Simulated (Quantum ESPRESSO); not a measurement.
# Nb (Im-3m) in Quantum ESPRESSO: settings compared

The runs below take Nb through phonons and electron-phonon coupling, phonon dispersion, with PBEsol, LDA.

All numbers are computed with Quantum ESPRESSO 7.5; they aren't measurements. Logs are shortened: lines on timing, memory, paths and dates and some standing lists are left out, and cuts for length are marked.

**1. The crystal as given**

Symmetry: Im-3m, No. 229, cubic system. Conventional cell: a = 3.328 Å, b = 3.328 Å, c = 3.328 Å, α = 90.00°, β = 90.00°, γ = 90.00°. Nb (site symmetry m-3m) has 8 Nb at 2.88 Å as nearest neighbours.

**2. Phonons and electron-phonon coupling, PBEsol**

Input file pw.in:

```
&CONTROL
  calculation = 'scf'
  prefix = 'pwscf'
  outdir = './tmp'
  pseudo_dir = './pseudo'
  tprnfor = .true.
  tstress = .true.
  disk_io = 'low'
/
&SYSTEM
  ibrav = 0
  nat = 1
  ntyp = 1
  ecutwfc = 45
  ecutrho = 360
  nbnd = 12
  occupations = 'smearing'
  smearing = 'mp'
  degauss = 0.01999163
/
&ELECTRONS
  conv_thr = 2d-10
  electron_maxstep = 120
  mixing_beta = 0.5
/
ATOMIC_SPECIES
Nb    92.9064 nb_pbesol_v1.uspp.F.UPF
CELL_PARAMETERS angstrom
  -1.6639500000    1.6639500000    1.6639500000
   1.6639500000   -1.6639500000    1.6639500000
   1.6639500000    1.6639500000   -1.6639500000
ATOMIC_POSITIONS crystal
Nb     0.0000000000    0.0000000000    0.0000000000
K_POINTS automatic
12 12 12 0 0 0
```

Input file relax.in:

```
&CONTROL
  calculation = 'vc-relax'
  prefix = 'pwscf'
  outdir = './tmp'
  pseudo_dir = './pseudo'
  tprnfor = .true.
  tstress = .true.
  disk_io = 'low'
  nstep = 40
  forc_conv_thr = 0.0001
  etot_conv_thr = 1d-06
/
&SYSTEM
  ibrav = 0
  nat = 1
  ntyp = 1
  ecutwfc = 45
  ecutrho = 360
  nbnd = 12
  occupations = 'smearing'
  smearing = 'mp'
  degauss = 0.01999163
/
&ELECTRONS
  conv_thr = 2d-10
  electron_maxstep = 120
  mixing_beta = 0.5
/
&IONS
  ion_dynamics = 'bfgs'
/
&CELL
  cell_dynamics = 'bfgs'
  press = 0
  press_conv_thr = 0.2
/
ATOMIC_SPECIES
Nb    92.9064 nb_pbesol_v1.uspp.F.UPF
CELL_PARAMETERS angstrom
  -1.6639500000    1.6639500000    1.6639500000
   1.6639500000   -1.6639500000    1.6639500000
   1.6639500000    1.6639500000   -1.6639500000
ATOMIC_POSITIONS crystal
Nb     0.0000000000    0.0000000000    0.0000000000
K_POINTS automatic
12 12 12 0 0 0
```

Input file scf2.in:

```
&CONTROL
  calculation = 'scf'
  prefix = 'pwscf'
  outdir = './tmp'
  pseudo_dir = './pseudo'
  tprnfor = .true.
  tstress = .true.
  disk_io = 'low'
/
&SYSTEM
  ibrav = 0
  nat = 1
  ntyp = 1
  ecutwfc = 45
  ecutrho = 360
  nbnd = 12
  occupations = 'smearing'
  smearing = 'mp'
  degauss = 0.01999163
/
&ELECTRONS
  conv_thr = 1d-13
  electron_maxstep = 120
  mixing_beta = 0.5
  startingpot = 'file'
  startingwfc = 'file'
/
ATOMIC_SPECIES
Nb    92.9064 nb_pbesol_v1.uspp.F.UPF
CELL_PARAMETERS angstrom
  -1.6341609316    1.6341609316    1.6341609316
   1.6341609316   -1.6341609316    1.6341609316
   1.6341609316    1.6341609316   -1.6341609316
ATOMIC_POSITIONS crystal
Nb     0.0000000000    0.0000000000    0.0000000000
K_POINTS automatic
12 12 12 0 0 0
```

Input file dense.in:

```
&CONTROL
  calculation = 'scf'
  prefix = 'pwscf'
  outdir = './tmp'
  pseudo_dir = './pseudo'
  tprnfor = .true.
  tstress = .true.
  disk_io = 'low'
/
&SYSTEM
  ibrav = 0
  nat = 1
  ntyp = 1
  ecutwfc = 45
  ecutrho = 360
  nbnd = 12
  occupations = 'smearing'
  smearing = 'mp'
  degauss = 0.01999163
  la2F = .true.
/
&ELECTRONS
  conv_thr = 1d-12
  electron_maxstep = 120
  mixing_beta = 0.5
  startingpot = 'file'
/
ATOMIC_SPECIES
Nb    92.9064 nb_pbesol_v1.uspp.F.UPF
CELL_PARAMETERS angstrom
  -1.6341609316    1.6341609316    1.6341609316
   1.6341609316   -1.6341609316    1.6341609316
   1.6341609316    1.6341609316   -1.6341609316
ATOMIC_POSITIONS crystal
Nb     0.0000000000    0.0000000000    0.0000000000
K_POINTS automatic
36 36 36 0 0 0
```

Input file scf3.in:

```
&CONTROL
  calculation = 'scf'
  prefix = 'pwscf'
  outdir = './tmp'
  pseudo_dir = './pseudo'
  tprnfor = .true.
  tstress = .true.
  disk_io = 'low'
/
&SYSTEM
  ibrav = 0
  nat = 1
  ntyp = 1
  ecutwfc = 45
  ecutrho = 360
  nbnd = 12
  occupations = 'smearing'
  smearing = 'mp'
  degauss = 0.01999163
/
&ELECTRONS
  conv_thr = 1d-12
  electron_maxstep = 120
  mixing_beta = 0.5
  startingpot = 'file'
/
ATOMIC_SPECIES
Nb    92.9064 nb_pbesol_v1.uspp.F.UPF
CELL_PARAMETERS angstrom
  -1.6341609316    1.6341609316    1.6341609316
   1.6341609316   -1.6341609316    1.6341609316
   1.6341609316    1.6341609316   -1.6341609316
ATOMIC_POSITIONS crystal
Nb     0.0000000000    0.0000000000    0.0000000000
K_POINTS automatic
12 12 12 0 0 0
```

Input file ph.in:

```
phonon_bands of Nb
&INPUTPH
  prefix = 'pwscf'
  outdir = './tmp'
  tr2_ph = 1d-18
  fildyn = 'dyn'
  niter_ph = 90
  alpha_mix(1) = 0.4
  ldisp = .true.
  nq1 = 4
  nq2 = 4
  nq3 = 4
  electron_phonon = 'interpolated'
  el_ph_sigma = 0.005
  el_ph_nsigma = 10
  fildvscf = 'dvscf'
/
```

Input file q2r.in:

```
&INPUT
  fildyn = 'dyn'
  zasr = 'crystal'
  flfrc = 'fc'
  la2F = .true.
/
```

Input file matdyn.in:

```
&INPUT
  asr = 'crystal'
  flfrc = 'fc'
  flfrq = 'freq'
  q_in_cryst_coord = .true.
  flvec = ' '
/
80
 0.0000000000  0.0000000000  0.0000000000
 0.0312500000 -0.0312500000  0.0312500000
 0.0625000000 -0.0625000000  0.0625000000
 0.0937500000 -0.0937500000  0.0937500000
 0.1250000000 -0.1250000000  0.1250000000
 0.1562500000 -0.1562500000  0.1562500000
 0.1875000000 -0.1875000000  0.1875000000
 0.2187500000 -0.2187500000  0.2187500000
 0.2500000000 -0.2500000000  0.2500000000
 0.2812500000 -0.2812500000  0.2812500000
 0.3125000000 -0.3125000000  0.3125000000
 0.3437500000 -0.3437500000  0.3437500000
 0.3750000000 -0.3750000000  0.3750000000
 0.4062500000 -0.4062500000  0.4062500000
 0.4375000000 -0.4375000000  0.4375000000
 0.4687500000 -0.4687500000  0.4687500000
 0.5000000000 -0.5000000000  0.5000000000
 0.4545454545 -0.4545454545  0.5000000000
 0.4090909091 -0.4090909091  0.5000000000
 0.3636363636 -0.3636363636  0.5000000000
 0.3181818182 -0.3181818182  0.5000000000
 0.2727272727 -0.2727272727  0.5000000000
 0.2272727273 -0.2272727273  0.5000000000
 0.1818181818 -0.1818181818  0.5000000000
 0.1363636364 -0.1363636364  0.5000000000
 0.0909090909 -0.0909090909  0.5000000000
 0.0454545455 -0.0454545455  0.5000000000
 0.0000000000  0.0000000000  0.5000000000
 0.0000000000  0.0000000000  0.4583333333
 0.0000000000  0.0000000000  0.4166666667
 0.0000000000  0.0000000000  0.3750000000
 0.0000000000  0.0000000000  0.3333333333
 0.0000000000  0.0000000000  0.2916666667
 0.0000000000  0.0000000000  0.2500000000
 0.0000000000  0.0000000000  0.2083333333
 0.0000000000  0.0000000000  0.1666666667
 0.0000000000  0.0000000000  0.1250000000
 0.0000000000  0.0000000000  0.0833333333
 0.0000000000  0.0000000000  0.0416666667
 0.0000000000  0.0000000000  0.0000000000
 0.0166666667  0.0166666667  0.0166666667
 0.0333333333  0.0333333333  0.0333333333
 0.0500000000  0.0500000000  0.0500000000
 0.0666666667  0.0666666667  0.0666666667
 0.0833333333  0.0833333333  0.0833333333
 0.1000000000  0.1000000000  0.1000000000
 0.1166666667  0.1166666667  0.1166666667
 0.1333333333  0.1333333333  0.1333333333
 0.1500000000  0.1500000000  0.1500000000
 0.1666666667  0.1666666667  0.1666666667
 0.1833333333  0.1833333333  0.1833333333
 0.2000000000  0.2000000000  0.2000000000
 0.2166666667  0.2166666667  0.2166666667
 0.2333333333  0.2333333333  0.2333333333
 0.2500000000  0.2500000000  0.2500000000
 0.2666666667  0.2000000000  0.2666666667
 0.2833333333  0.1500000000  0.2833333333
 0.3000000000  0.1000000000  0.3000000000
 0.3166666667  0.0500000000  0.3166666667
 0.3333333333  0.0000000000  0.3333333333
 0.3500000000 -0.0500000000  0.3500000000
 0.3666666667 -0.1000000000  0.3666666667
 0.3833333333 -0.1500000000  0.3833333333
 0.4000000000 -0.2000000000  0.4000000000
 0.4166666667 -0.2500000000  0.4166666667
 0.4333333333 -0.3000000000  0.4333333333
 0.4500000000 -0.3500000000  0.4500000000
 0.4666666667 -0.4000000000  0.4666666667
 0.4833333333 -0.4500000000  0.4833333333
 0.5000000000 -0.5000000000  0.5000000000
 0.2500000000  0.2500000000  0.2500000000
 0.2222222222  0.2222222222  0.2777777778
 0.1944444444  0.1944444444  0.3055555556
 0.1666666667  0.1666666667  0.3333333333
 0.1388888889  0.1388888889  0.3611111111
 0.1111111111  0.1111111111  0.3888888889
 0.0833333333  0.0833333333  0.4166666667
 0.0555555556  0.0555555556  0.4444444444
 0.0277777778  0.0277777778  0.4722222222
 0.0000000000  0.0000000000  0.5000000000
```

Input file matdyn_dos.in:

```
&INPUT
  asr = 'crystal'
  flfrc = 'fc'
  dos = .true.
  fldos = 'phdos'
  nk1 = 18
  nk2 = 18
  nk3 = 18
  deltaE = 1
  flvec = ' '
  flfrq = ' '
/
```

Input file matdyn_a2f.in:

```
&INPUT
  asr = 'crystal'
  flfrc = 'fc'
  la2F = .true.
  dos = .true.
  fldos = 'dos2'
  nk1 = 14
  nk2 = 14
  nk3 = 14
  ndos = 60
  el_ph_nsigma = 10
  flfrq = 'dosfreq2'
  flvec = ' '
/
```

Input file matdyn_mesh.in:

```
&INPUT
  asr = 'crystal'
  flfrc = 'fc'
  flfrq = 'mesh'
  q_in_cryst_coord = .true.
  flvec = ' '
/
1000
 0.05000000  0.05000000  0.05000000
 0.05000000  0.05000000  0.15000000
 0.05000000  0.05000000  0.25000000
[... 997 further points of the even 10 x 10 x 10 mesh, shifted by half a step ...]
```

Potentials or basis: GBRV 1.5 PBEsol.

The run is started by

```sh
$ OMP_NUM_THREADS=1 mpirun -n 4 pw.x -nk 4 -in pw.in > pw.out
$ OMP_NUM_THREADS=1 mpirun -n 4 pw.x -nk 4 -in relax.in > relax.out
$ OMP_NUM_THREADS=1 mpirun -n 4 pw.x -nk 4 -in scf2.in > scf2.out
$ OMP_NUM_THREADS=1 mpirun -n 4 pw.x -nk 4 -in dense.in > dense.out
$ OMP_NUM_THREADS=1 mpirun -n 4 pw.x -nk 4 -in scf3.in > scf3.out
$ OMP_NUM_THREADS=1 mpirun -n 4 ph.x -nk 4 -in ph.in > ph.out
$ OMP_NUM_THREADS=1 mpirun -n 1 q2r.x -in q2r.in > q2r.out
$ OMP_NUM_THREADS=1 mpirun -n 1 matdyn.x -in matdyn.in > matdyn.out
$ OMP_NUM_THREADS=1 mpirun -n 1 matdyn.x -in matdyn_dos.in > matdyn_dos.out
$ OMP_NUM_THREADS=1 mpirun -n 1 matdyn.x -in matdyn_a2f.in > matdyn_a2f.out
$ OMP_NUM_THREADS=1 mpirun -n 1 matdyn.x -in matdyn_mesh.in > matdyn_mesh.out
```

pw.out:

```text
This program is part of the open-source Quantum ESPRESSO suite
     for quantum simulation of materials; please cite
[... 6 lines left out ...]
     using ibrav=0 with symmetry is DISCOURAGED, use correct ibrav instead

     K-points division:     npool     =       4
     Subspace diagonalization in iterative solution of the eigenvalue problem:
     a serial algorithm will be used

     G-vector sticks info
     --------------------
     sticks:   dense  smooth     PW     G-vecs:    dense   smooth      PW
     Sum         801     399    159                14363     5089    1253

     Using Slab Decomposition

     bravais-lattice index     =            0
     lattice parameter (alat)  =       5.4463  a.u.
     unit-cell volume          =     124.3591 (a.u.)^3
     number of atoms/cell      =            1
     number of atomic types    =            1
     number of electrons       =        13.00
     number of Kohn-Sham states=           12
     kinetic-energy cutoff     =      45.0000  Ry
     charge density cutoff     =     360.0000  Ry
     scf convergence threshold =      2.0E-10
     mixing beta               =       0.5000
     number of iterations used =            8  plain     mixing
     Exchange-correlation= SLA  PW   PSX  PSC
                           (   1   4  10   8   0   0   0)

     celldm(1)=   5.446278  celldm(2)=   0.000000  celldm(3)=   0.000000
     celldm(4)=   0.000000  celldm(5)=   0.000000  celldm(6)=   0.000000

     crystal axes: (cart. coord. in units of alat)
               a(1) = (  -0.577350   0.577350   0.577350 )
               a(2) = (   0.577350  -0.577350   0.577350 )
               a(3) = (   0.577350   0.577350  -0.577350 )

     reciprocal axes: (cart. coord. in units 2 pi/alat)
               b(1) = ( -0.000000  0.866025  0.866025 )
               b(2) = (  0.866025 -0.000000  0.866025 )
               b(3) = (  0.866025  0.866025  0.000000 )

     PseudoPot. # 1 for Nb read from file:
     nb_pbesol_v1.uspp.F.UPF
     Pseudo is Ultrasoft + core correction, Zval = 13.0
     Generated by new atomic code, or converted to UPF format
     Using radial grid of  887 points,  6 beta functions with:
                l(1) =   0
                l(2) =   0
                l(3) =   1
                l(4) =   1
                l(5) =   2
                l(6) =   2
     Q(r) pseudized with  6 coefficients,  rinner =    1.000   1.000   1.000
                                                       1.000   1.000

     atomic species   valence    mass     pseudopotential
     Nb               13.00    92.90640     Nb( 1.00)

     48 Sym. Ops., with inversion, found

   Cartesian axes

     site n.     atom                  positions (alat units)
         1        Nb     tau(   1) = (   0.0000000   0.0000000   0.0000000  )

     number of k points=    72  Methfessel-Paxton smearing, width (Ry)=  0.0200
                       cart. coord. in units 2pi/alat
        k(    1) = (   0.0000000   0.0000000   0.0000000), wk =   0.0011574
        k(    2) = (   0.0721688   0.0721688   0.0000000), wk =   0.0138889
        k(    3) = (   0.1443376   0.1443376   0.0000000), wk =   0.0138889
        k(    4) = (   0.2165064   0.2165064   0.0000000), wk =   0.0138889
        k(    5) = (   0.2886751   0.2886751   0.0000000), wk =   0.0138889
        k(    6) = (   0.3608439   0.3608439   0.0000000), wk =   0.0138889
[... 64 lines left out ...]
        k(   71) = (  -0.8660254  -0.0721688  -0.0721688), wk =   0.0138889
        k(   72) = (  -0.8660254  -0.8660254  -0.8660254), wk =   0.0011574

     Dense  grid:    14363 G-vectors     FFT dimensions: (  36,  36,  36)

     Smooth grid:     5089 G-vectors     FFT dimensions: (  24,  24,  24)

     Initial potential from superposition of free atoms

     starting charge      12.9975, renormalised to      13.0000
     Starting wfcs are   13 randomized atomic wfcs

     Self-consistent Calculation

     iteration #  1     ecut=    45.00 Ry     beta= 0.50
     Davidson diagonalization with overlap
     ethr =  1.00E-02,  avg # of iterations =  4.1

     Threshold (ethr) on eigenvalues was too large:
     Diagonalizing with lowered threshold

     Davidson diagonalization with overlap
     ethr =  7.38E-04,  avg # of iterations =  1.2

     total energy              =    -117.91255544 Ry
     estimated scf accuracy    <       0.09688830 Ry

     iteration #  2     ecut=    45.00 Ry     beta= 0.50
     Davidson diagonalization with overlap
     ethr =  7.45E-04,  avg # of iterations =  2.0

     total energy              =    -117.92536269 Ry
     estimated scf accuracy    <       0.00372860 Ry

     iteration #  3     ecut=    45.00 Ry     beta= 0.50
     Davidson diagonalization with overlap
     ethr =  2.87E-05,  avg # of iterations =  2.7

     total energy              =    -117.92571487 Ry
     estimated scf accuracy    <       0.00041327 Ry
[... 19 lines left out ...]
     total energy              =    -117.92573607 Ry
     estimated scf accuracy    <       0.00000002 Ry

     iteration #  7     ecut=    45.00 Ry     beta= 0.50
     Davidson diagonalization with overlap
     ethr =  1.46E-10,  avg # of iterations =  2.1

     total energy              =    -117.92573608 Ry
     estimated scf accuracy    <          4.3E-10 Ry

     iteration #  8     ecut=    45.00 Ry     beta= 0.50
     Davidson diagonalization with overlap
     ethr =  3.30E-12,  avg # of iterations =  2.7

     End of self-consistent calculation

          k = 0.0000 0.0000 0.0000 (   627 PWs)   bands (ev):

   -36.9340 -12.3095 -12.3095 -12.3095  11.4591  17.7316  17.7316  17.7316
    20.5638  20.5638  31.4680  31.4680

          k = 0.0722 0.0722 0.0000 (   631 PWs)   bands (ev):

   -36.9191 -12.4011 -12.3375 -12.3102  11.7361  17.5631  17.6867  17.9982
    20.3205  20.5659  31.6860  31.9482

          k = 0.1443 0.1443 0.0000 (   637 PWs)   bands (ev):

   -36.8783 -12.6462 -12.4132 -12.3122  12.4810  17.1388  17.4755  18.7754
    19.9998  20.5994  32.0213  33.1827

          k = 0.2165 0.2165 0.0000 (   631 PWs)   bands (ev):

   -36.8220 -12.9696 -12.5149 -12.3150  13.3738  16.6264  17.2594  19.9898
    20.0629  20.7132  31.5628  33.0348
[... 328 lines left out ...]
   -36.5704 -13.1861 -13.1234 -13.1234  14.0537  14.1992  21.3491  21.3491
    22.3447  24.9277  28.3087  28.3087

          k =-0.8660-0.0722-0.0722 (   646 PWs)   bands (ev):

   -36.5592 -13.2113 -13.1534 -13.1289  13.9212  13.9708  21.7068  21.8607
    22.8891  26.1463  26.7841  27.3355

          k =-0.8660-0.8660-0.8660 (   682 PWs)   bands (ev):

   -36.5485 -13.1838 -13.1838 -13.1838  13.7530  13.7530  22.8422  22.8422
    22.8422  26.2068  26.2068  26.2068

     the Fermi energy is    17.3344 ev

!    total energy              =    -117.92573608 Ry
     estimated scf accuracy    <          6.2E-11 Ry
     smearing contrib. (-TS)   =       0.00028890 Ry
     internal energy E=F+TS    =    -117.92602497 Ry

     The total energy is F=E-TS. E is the sum of the following terms:
     one-electron contribution =     -17.01604097 Ry
     hartree contribution      =      15.17178699 Ry
     xc contribution           =     -18.28433125 Ry
     ewald contribution        =     -97.79743974 Ry

     convergence has been achieved in   8 iterations

     Forces acting on atoms (cartesian axes, Ry/au):

     atom    1 type  1   force =     0.00000000    0.00000000    0.00000000

     Total force =     0.000000     Total SCF correction =     0.000000

     Computing stress (Cartesian axis) and pressure

          total   stress  (Ry/bohr**3)                   (kbar)     P=      -93.30
  -0.00063422  -0.00000000  -0.00000000          -93.30       -0.00       -0.00
  -0.00000000  -0.00063422  -0.00000000           -0.00      -93.30       -0.00
  -0.00000000  -0.00000000  -0.00063422           -0.00       -0.00      -93.30

=------------------------------------------------------------------------------=
   JOB DONE.
=------------------------------------------------------------------------------=
```

Wall time 40 min (4 MPI ranks of Intel Xeon at 2.50GHz (Skylake/Cascade Lake), shared host); peak memory 0.4 GiB.

Results:

```
Free energy                            : -1604.4891 eV
Relaxed volume                         : 17.46 Å³/atom
Relaxed cell                           : a = 2.830 Å, b = 2.830 Å, c = 2.830 Å, α = 109.47°, β = 109.47°, γ = 109.47°
Space group after relaxing (to 0.05 Å) : Im-3m (No. 229)
Pressure after relaxing                : 0.0 GPa
Band gap on the k mesh                 : none (metal or under the smearing width)
Highest phonon frequency               : 225 cm⁻¹
Most unstable mode                     : 30i cm⁻¹
```

The path:
```csv
step,energy change (eV),largest force (eV/Å),pressure (GPa),volume (Å³)
1,0.0000,0.0000,-9.33,18.43
2,-0.0292,0.0000,-1.18,17.57
3,-0.0296,0.0000,0.10,17.45
4,-0.0296,0.0000,0.00,17.46
```

Final structure:
```cif
data_structure
_symmetry_space_group_name_H-M 'P 1'
_symmetry_Int_Tables_number 1
_cell_length_a 2.8304
_cell_length_b 2.8304
_cell_length_c 2.8304
_cell_angle_alpha 109.471
_cell_angle_beta 109.471
_cell_angle_gamma 109.471
_cell_volume 17.46
loop_
_atom_site_label
_atom_site_type_symbol
_atom_site_fract_x
_atom_site_fract_y
_atom_site_fract_z
_atom_site_occupancy
Nb1 Nb 0.00000 0.00000 0.00000 1
```

Levels at points of the mesh, in eV from the Fermi level:
```csv
k point,band 3,band 4,band 5,band 6,band 7,band 8,band 9,band 10
"(0.00, 0.00, 0.00)",-29.44,-29.44,-5.95,0.40,0.40,0.40,3.41,3.41
"(0.00, 0.00, -0.50)",-29.92,-29.46,-3.82,-1.72,2.49,3.47,4.18,6.72
"(-0.50, -0.50, -0.50)",-30.47,-30.47,-3.88,-3.88,5.90,5.90,5.90,9.36
```

Phonon frequencies in cm⁻¹ (negative: imaginary):
| q point | frequencies |
| --- | --- |
| (0.000, 0.000, 0.000) | 0 0 0 |
| (0.219, -0.219, 0.219) | 85 85 203 |
| (0.438, -0.438, 0.438) | 210 220 220 |
| (0.273, -0.273, 0.500) | 149 201 201 |
| (0.000, 0.000, 0.458) | 148 176 193 |
| (0.000, 0.000, 0.167) | 16 69 103 |
| (0.050, 0.050, 0.050) | 35 35 75 |
| (0.167, 0.167, 0.167) | 119 119 212 |
| (0.283, 0.150, 0.283) | 162 189 189 |
| (0.400, -0.200, 0.400) | 144 195 195 |
| (0.250, 0.250, 0.250) | 184 184 184 |
| (0.056, 0.056, 0.444) | 148 173 198 |

Phonon frequencies at the corners of the path (cm⁻¹, interpolated; i marks imaginary ones):
```csv
point,frequencies
Γ,0 0 0
H,225 225 225
N,150 179 195
P,184 184 184
```

Phonon states per cell in windows of 20 cm⁻¹ (negative: imaginary):
```tsv
from (cm⁻¹)	total
-40	0.00
-20	0.02
0	0.03
20	0.04
40	0.07
60	0.11
80	0.15
100	0.23
120	0.54
140	0.40
160	0.39
180	0.60
200	0.43
220	0.01
```

Caveat: some modes are imaginary; λ from interpolated matrix elements is rough: modes that symmetry makes equal can differ by tens of percent.

(Part 1 of 2 ends here.)
